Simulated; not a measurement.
A plane-wave DFT run (scalar-relativistic PAW potentials unless the input names others): input and command.

```yaml
crystal:
  lattice:
    - [3.7256496725, 0.0, 0.0]
    - [0.0, 3.7256496725, 0.0]
    - [0.0, 0.0, 3.7256496725]
  atoms:
    - { symbol: Sn, position: [0.0, 0.0, 0.0] }
    - { symbol: Se, position: [0.5, 0.5, 0.5] }
basis:
  ecutwfc: 500
kpoints:
  mp_grid: { grid: [12, 12, 12] }
hamiltonian:
  xc: r2scan
scf:
  occupations: { method: gaussian, width: 0.1 }
  mixing: { algorithm: broyden, beta: 1.5, ndim: 1, preconditioner: none }
  max_iter: 100
output:
  forces: true
  eigenvalues: true
  stress: true
```

```bash
dft run input.yaml --threads 1 --pin off --max-ram 2560MiB --backend cpu --events-out ev --progress --plain --runs-dir out
```

Problem. What will the program do with this input?

Solution. The program refuses it, because of mixing far too strong (scf.mixing: not typed → {"algorithm": "broyden", "beta": 1.5, "ndim": 1, "preconditioner": "none"}). Without that key it is accepted.

Abridged log:
```
Error: invalid value for `scf.mixing.beta`: must be finite and in (0, 1]; got 1.5
```